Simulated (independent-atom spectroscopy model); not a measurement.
# Neutron scattering length density of HoS

Material: HoS, density 8.035 g/cm³ (from a cell in the Crystallography Open Database). Calculated from tabulated bound coherent scattering lengths (real part) and cross sections, with absorption scaled as 1/v; nuclear scattering only. The tabulated length and coherent cross section of Ho come from different measurements.

Wavelength 1.798 Å.

* Scattering length density: 2.77 × 10⁻⁶ Å⁻²
* Critical q: 0.0118 Å⁻¹
* Absorption coefficient: 1.60 cm⁻¹
* Incoherent coefficient: 0.00901 cm⁻¹
* N × coherent cross section (no crystal structure): 0.223 cm⁻¹
* 1/e length, absorption and incoherent: 6.21 mm
* X-ray scattering length density at Cu Kα (rₑNΣf₁, Henke): 46.8 × 10⁻⁶ Å⁻²
